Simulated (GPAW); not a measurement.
Here is a GPAW 26.7.0 calculation.

File run.py:

```python
from ase import Atoms
from ase.eos import EquationOfState
from ase.io import Trajectory
from ase.units import GPa
from gpaw import GPAW, PW

atoms = Atoms(['Y', 'N'],
              cell=[[0.0, 2.4385, 2.4385],
                    [2.4385, 0.0, 2.4385],
                    [2.4385, 2.4385, 0.0]],
              scaled_positions=[[0.0, 0.0, 0.0],
                                [0.5, 0.5, 0.5]],
              pbc=True)

traj = Trajectory('eos.traj', 'w')
volumes, energies = [], []
for x in [0.94, 0.96, 0.98, 1.0, 1.02, 1.04, 1.06]:
    a = atoms.copy()
    a.set_cell(atoms.cell * x**(1 / 3), scale_atoms=True)
    calc = GPAW(mode=PW(800),
                xc='MGGA_X_R2SCAN+MGGA_C_R2SCAN',
                kpts={'size': (9, 9, 9), 'gamma': True},
                occupations={'name': 'fermi-dirac', 'width': 0.05},
                nbands=18,
                convergence={'density': 1e-05, 'energy': 1e-05},
                maxiter=150,
                txt=f'eos-{x:.2f}.txt')
    a.calc = calc
    energies.append(a.get_potential_energy(force_consistent=True))
    volumes.append(a.get_volume())
    p = -a.get_stress()[:3].mean() / GPa
    calc.write(f'eos-{x:.2f}.gpw')
    traj.write(a)
    print(f'{x:.2f} {volumes[-1]:10.4f} A^3 {energies[-1]:14.6f} eV {p:9.3f} GPa', flush=True)

v0, e0, B = EquationOfState(volumes, energies, eos='birchmurnaghan').fit()
print(f'V0 = {v0:.4f} A^3, E0 = {e0:.6f} eV, B0 = {B / GPa:.2f} GPa')
```

Potentials or basis: GPAW PAW data sets (gpaw-data 1.2.1), pw.

Launch:

```console
$ OMP_NUM_THREADS=1 python run.py
```

(1) Estimate the equilibrium volume.

(2) What does it give for the bulk modulus?

Results:

(1) 14.64 Å³/atom (rough: see the caveat).

(2) 169 GPa (rough).

Caveat: the PAW data sets were made with another functional, which shifts forces and pressure a little.

Time and hardware: the r2SCAN equation of state behind this (2 atoms in its input) took 6.2 min of wall time on one thread of Arm Neoverse V2. The host was shared with other jobs, which can slow a run.
